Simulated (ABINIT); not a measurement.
# NbAs2 (C2/m) in ABINIT: band structure with r2SCAN

Aim: the band structure of NbAs2 with r2SCAN.

Program: ABINIT 10.8.3 (patched build). These are calculated values, not measurements. Logs are shortened: lines on timing, memory, paths and dates and some standing lists are left out, and cuts for length are marked. The log counts tension as positive stress, the text compression.

## 1. The structure

It takes space group C2/m (No. 12, monoclinic). Conventional cell: a = 9.368 Å, b = 3.396 Å, c = 7.799 Å, α = 90.00°, β = 119.42°, γ = 90.00°. Nb (site symmetry m) has 8 As at 2.66 to 2.74 Å and 1 Nb at 3.04 Å as nearest neighbours. As (site symmetry m) is surrounded by 1 As at 2.44 Å and 3 Nb at 2.66 to 2.67 Å. As (site symmetry m) is surrounded by 5 Nb at 2.70 to 2.74 Å and 3 As at 2.98 to 3.07 Å.

## 2. Band structure, r2SCAN

Contents of run.abi:

```
ndtset 2

pp_dirpath "./"
pseudos "Nb.GGA_PBE-JTH.xml, As.GGA_PBE-JTH.xml"

acell 4.982274581 4.982274581 7.799 Angstrom
rprim
     0.9401328497    -0.3408081936     0.0000000000
     0.9401328497     0.3408081936     0.0000000000
    -0.4912078347     0.0000000000     0.8710424003
ntypat 2
znucl 41 33
natom 6
typat 1 1 2 2 2 2
xred
     0.8426000000     0.8426000000     0.8035000000
     0.1574000000     0.1574000000     0.1965000000
     0.1400000000     0.1400000000     0.5280000000
     0.8600000000     0.8600000000     0.4720000000
     0.5941000000     0.5941000000     0.8916000000
     0.4059000000     0.4059000000     0.1084000000
chkprim 0
chksymtnons 0
tolsym 1.0e-6

ecut 19.0
pawecutdg 38.0

ixc -497498
usekden 1
pawxcdev 0

occopt 3
tsmear 0.05 eV

nstep 100

iomode 3
prtwf 0
prteig 0
prtebands 0
enunit 1
prtden1 1
prtkden1 1

kptopt1 1
ngkpt1 5 5 2
nshiftk1 1
shiftk1 0.0 0.0 0.0
nband1 52
tolvrs1 1.0e-7

iscf2 -2
getden2 1
getkden2 1
nband2 58
nbdbuf2 4
tolwfr2 1.0e-11
kptopt2 -2
ndivsm2 8
prteig2 1
prtvol2 -3
kptbounds2
     0.5000000000     0.5000000000    -0.5000000000
     0.0000000000     0.0000000000     0.0000000000
     0.0000000000     0.0000000000     0.5000000000
```

Potentials or basis: JTH PAW PBE v2.0.

The run is started by

```sh
$ mpirun --bind-to none -np 4 abinit run.abi > log 2>&1
```

run.abo:

```text
.Version 10.8.3 of ABINIT
 DATASET    1 : space group C2/m (# 12); Bravais mC (1-face-center monocl.)
================================================================================
 Values of the parameters that define the memory need for DATASET  1.
     intxc =       0    ionmov =       0      iscf =      17    lmnmax =      18
     lnmax =       6     mgfft =      60  mpssoang =       3    mqgrid =    3563
     natom =       6  nloc_mem =       2    nspden =       1   nspinor =       1
    nsppol =       1      nsym =       4    n1xccc =       1    ntypat =       2
    occopt =       3   xclevel =       2
       mpw =        2909          nfft =       96000          nkpt =          18
Pmy_natom=         2
 PAW method is used; the additional fine FFT grid is defined by:
   mgfftf=        90    nfftf =    262440
================================================================================
================================================================================

 DATASET    2 : space group C2/m (# 12); Bravais mC (1-face-center monocl.)
================================================================================
 Values of the parameters that define the memory need for DATASET  2.
     intxc =       0    ionmov =       0      iscf =      -2    lmnmax =      18
     lnmax =       6     mgfft =      60  mpssoang =       3    mqgrid =    3563
     natom =       6  nloc_mem =       2    nspden =       1   nspinor =       1
    nsppol =       1      nsym =       4    n1xccc =       1    ntypat =       2
    occopt =       3   xclevel =       2
       mpw =        2900          nfft =       96000          nkpt =          21
Pmy_natom=         2
 PAW method is used; the additional fine FFT grid is defined by:
   mgfftf=        90    nfftf =    262440
================================================================================
================================================================================

--------------------------------------------------------------------------------
------------- Echo of variables that govern the present computation ------------
--------------------------------------------------------------------------------
 -outvars: echo values of preprocessed input variables --------
            acell      9.4151344422E+00  9.4151344422E+00  1.4737974056E+01 Bohr
              amu      9.29063800E+01  7.49215900E+01
          chkprim           0
      chksymtnons           0
             ecut      1.90000000E+01 Hartree
           enunit           1
           getden1          0
           getden2          1
          getkden1          0
          getkden2          1
             iscf1         17
             iscf2         -2
              ixc     -497498
           jdtset        1    2
           kptopt1          1
           kptopt2         -2
         kptrlatt        5    0    0      0    5    0      0    0    2
          kptrlen1     2.94759481E+01
          kptrlen2     3.00000000E+01
            natom           6
            nband1         52
            nband2         58
           nbdbuf1          0
           nbdbuf2          4
           ndtset           2
           ndivsm1          0
           ndivsm2          8
            ngfft          40      40      60
          ngfftdg          54      54      90
             nkpt1         18
             nkpt2         21
            nstep         100
             nsym           4
           ntypat           2
           occopt           3
        pawecutdg      3.80000000E+01 Hartree
         pawxcdev           0
        prtebands           0
           prteig1          0
           prteig2          1
          prtkden           1
           prtvol1          0
           prtvol2         -3
            prtwf           0
[... 712 lines left out ...]
  4.8221E-01  5.0456E-01  5.4349E-01  5.4582E-01  5.7365E-01  5.8121E-01
  6.1639E-01  6.3582E-01  6.8858E-01  6.9203E-01

Result for kinetic energy density :

--------------------------------------------------------------------------------
 Total kinetic energy density [Ha/Bohr^3]
)     Maximum=    1.2563E+00  at reduced coord.    0.8333    0.8519    0.8000
)     Minimum=    3.9606E-03  at reduced coord.    0.4815    0.4815    0.4333
   Integrated=    4.1956E+01
--------------------------------------------------------------------------------

--- !ResultsGS
iteration_state: {dtset: 2, }
comment   : Summary of ground state results
lattice_vectors:
- [  8.8514772,  -3.2087550,   0.0000000, ]
- [  8.8514772,   3.2087550,   0.0000000, ]
- [ -7.2394083,   0.0000000,  12.8374003, ]
lattice_lengths: [   9.41513,    9.41513,   14.73797, ]
lattice_angles: [117.503, 117.503,  39.852, ] # degrees, (23, 13, 12)
lattice_volume:   7.2922137E+02
convergence: {deltae:  0.000E+00, res2:  0.000E+00, residm:  9.994E-12, diffor:  0.000E+00, }
etotal    :  -5.13100395E+02
entropy   :   0.00000000E+00
fermie    :   3.57808150E-01
cartesian_stress_tensor: null
pressure_GPa: null
xred      :
- [  8.4260E-01,   8.4260E-01,   8.0350E-01, Nb]
- [  1.5740E-01,   1.5740E-01,   1.9650E-01, Nb]
- [  1.4000E-01,   1.4000E-01,   5.2800E-01, As]
- [  8.6000E-01,   8.6000E-01,   4.7200E-01, As]
- [  5.9410E-01,   5.9410E-01,   8.9160E-01, As]
- [  4.0590E-01,   4.0590E-01,   1.0840E-01, As]
cartesian_forces: null
force_length_stats: {min: null, max: null, mean: null, }
...

 Integrated electronic density in atomic spheres:
 ------------------------------------------------
 Atom  Sphere_radius  Integrated_density
    1        2.22094         10.11232426
    2        2.22094         10.11232426
    3        2.10392         12.69401027
    4        2.10392         12.69401027
    5        2.10392         12.69862823
    6        2.10392         12.69862823

================================================================================

 ----iterations are completed or convergence reached----

 Mean square residual over all n,k,spin=   54.483E-13; max=  99.937E-13
 reduced coordinates (array xred) for    6 atoms
       0.842600000000      0.842600000000      0.803500000000
       0.157400000000      0.157400000000      0.196500000000
       0.140000000000      0.140000000000      0.528000000000
       0.860000000000      0.860000000000      0.472000000000
       0.594100000000      0.594100000000      0.891600000000
       0.405900000000      0.405900000000      0.108400000000

 cartesian coordinates (angstrom) at end:
    1      4.81532462278227     0.00000000000000     5.45838415283155
    2      0.72174547403924    -0.00000000000000     1.33487552710815
    3     -0.71121098874121    -0.00000000000000     3.58684111100816
    4      6.24828108556271    -0.00000000000000     3.20641856893154
    5      2.14987169843113     0.00000000000000     6.05687033063424
    6      3.38719839839038    -0.00000000000000     0.73638934930546
 length scales=  9.415134442162  9.415134442162 14.737974055955 bohr
              =  4.982274581000  4.982274581000  7.799000000000 angstroms
 Eigenvalues (   eV  ) for nkpt=  21  k points:
 kpt#   1, nband= 58, wtk=  1.00000, kpt=  0.5000  0.5000 -0.5000 (reduced coord)
 -47.08119  -47.05126  -26.74367  -26.70991  -26.63774  -26.62799  -26.60831  -26.60014
 -26.57727  -26.56837  -26.55458  -26.54807  -26.38638  -26.38106  -26.37480  -26.37327
 -26.35557  -26.34925  -26.34758  -26.34518  -26.33398  -26.32239  -22.60626  -22.49588
 -22.43494  -22.36245  -22.32872  -22.27017   -2.90278   -2.84351   -1.60850   -1.33361
   3.93666    4.09798    7.25961    7.79360    7.85278    7.88347    8.04447    8.81399
   8.94015    9.10523    9.88273   10.39938   11.12340   11.29782   11.86356   12.99901
  13.00539   13.05581   13.72731   14.44391   14.80440   14.87607   16.37210   16.73341
  18.59871   19.14111
 kpt#   2, nband= 58, wtk=  1.00000, kpt=  0.4583  0.4583 -0.4583 (reduced coord)
 -47.08120  -47.05126  -26.74354  -26.70957  -26.63800  -26.62835  -26.60851  -26.59978
 -26.57724  -26.56839  -26.55512  -26.54759  -26.38647  -26.38104  -26.37472  -26.37330
 -26.35557  -26.34925  -26.34741  -26.34520  -26.33420  -26.32231  -22.60629  -22.49552
 -22.43498  -22.36238  -22.32871  -22.27014   -3.13695   -2.59355   -1.67955   -1.25968
   3.79949    4.26085    7.19222    7.79343    7.85555    7.90865    8.05129    8.77196
   8.91667    9.08290    9.82254   10.44482   11.13022   11.32287   11.87608   12.99370
  13.04672   13.05726   13.75362   14.41319   14.79458   14.94859   16.32365   16.77980
[... 158 lines left out ...]
 -22.43813  -22.36098  -22.32535  -22.28214   -4.19066   -3.39349   -0.46312    0.94420
   4.06656    4.67152    5.35634    6.31657    7.51020    7.61682    7.85647    7.98757
   8.50189    9.12512    9.42061   10.00193   11.90888   12.03297   12.35286   12.64806
  13.16360   13.73759   14.78297   14.86855   15.60603   15.79034   16.78288   17.21794
  18.59984   18.96330
 kpt#  21, nband= 58, wtk=  1.00000, kpt=  0.0000  0.0000  0.5000 (reduced coord)
 -47.08125  -47.05153  -26.73476  -26.67224  -26.66675  -26.64960  -26.61942  -26.58366
 -26.57260  -26.57255  -26.56627  -26.53962  -26.39006  -26.37928  -26.37559  -26.37139
 -26.35607  -26.34618  -26.34598  -26.34502  -26.33751  -26.32351  -22.58699  -22.48162
 -22.43798  -22.36109  -22.32524  -22.28269   -4.15989   -3.43649   -0.45433    0.94445
   4.10642    4.64696    5.40979    6.24201    7.61859    7.62123    7.76203    7.97010
   8.45926    9.13809    9.57241    9.83354   11.96305   12.19757   12.19842   12.64273
  13.12172   13.72975   14.78911   14.85262   15.60968   15.81563   16.77288   17.30154
  18.73734   18.83119

== END DATASET(S) ==============================================================
================================================================================

 -outvars: echo values of variables after computation  --------
            acell      9.4151344422E+00  9.4151344422E+00  1.4737974056E+01 Bohr
           etotal1    -5.1310039518E+02
            fcart1    -3.8502581702E-04  7.3875882295E-20  1.7526005011E-04
                       3.8502581702E-04 -2.8824050232E-20 -1.7526005011E-04
                       1.6313600907E-03 -5.0640669768E-20  6.8686912092E-04
                      -1.6313600907E-03 -1.0704074245E-19 -6.8686912092E-04
                      -1.8481813591E-03  1.7518603877E-19  2.1429615429E-03
                       1.8481813591E-03 -6.2556458614E-20 -2.1429615429E-03
            rprim      9.4013284970E-01 -3.4080819360E-01  0.0000000000E+00
                       9.4013284970E-01  3.4080819360E-01  0.0000000000E+00
                      -4.9120783470E-01  0.0000000000E+00  8.7104240030E-01
           strten1    -2.0294138208E-05 -5.4298420917E-05 -3.9696318355E-05
                       0.0000000000E+00  1.0392476014E-05  0.0000000000E+00
           xangst      4.8153246228E+00  2.6852269175E-16  5.4583841528E+00
                       7.2174547404E-01 -9.6348449165E-18  1.3348755271E+00
                      -7.1121098874E-01 -2.5181542245E-18  3.5868411110E+00
                       6.2482810856E+00 -3.8478586869E-17  3.2064185689E+00
                       2.1498716984E+00  5.2313458286E-17  6.0568703306E+00
                       3.3871983984E+00 -2.7784553082E-17  7.3638934931E-01
             xred      8.4260000000E-01  8.4260000000E-01  8.0350000000E-01
                       1.5740000000E-01  1.5740000000E-01  1.9650000000E-01
                       1.4000000000E-01  1.4000000000E-01  5.2800000000E-01
                       8.6000000000E-01  8.6000000000E-01  4.7200000000E-01
                       5.9410000000E-01  5.9410000000E-01  8.9160000000E-01
                       4.0590000000E-01  4.0590000000E-01  1.0840000000E-01
 Calculation completed.
```

Run time: 3.8 min. Hardware: 4 MPI ranks of Arm Neoverse V2, shared host; peak memory 0.96 GiB.

What came out:

```
Free energy                                           : -13962.1730 eV
Pressure                                              : 1.1 GPa
Largest force                                         : 0.146 eV/Å
Band gap along the path                               : none (metal or under the smearing width)
Valence electrons inside the program's atomic spheres : Nb 10.11; As 12.69, 12.70
```

Forces on the atoms (eV/Å):
```
Nb  -0.020  0.000  0.009
Nb   0.020  0.000 -0.009
As   0.084  0.000  0.035
As  -0.084  0.000 -0.035
As  -0.095  0.000  0.110
As   0.095  0.000 -0.110
```

Stress tensor (GPa, compression positive):
```
 0.60  0.00 -0.31
 0.00  1.60  0.00
-0.31  0.00  1.17
```

Levels at the corners of the path, in eV from the Fermi level:
```
point  band 41  band 42  band 43  band 44  band 45  band 46
    X    -0.80    -0.63     0.15     0.66     1.39     1.56
    Γ    -1.10    -0.89    -0.18     0.95     1.49     2.03
    Y    -1.28    -0.60    -0.16     0.10     2.23     2.46
```

Caveat: the k mesh is coarse (spacing up to 0.46 Å⁻¹), so the values aren't converged; totals of a meta-GGA on PAW files have another zero than those of a GGA; the PAW data sets were made with another functional, which shifts forces and pressure a little.
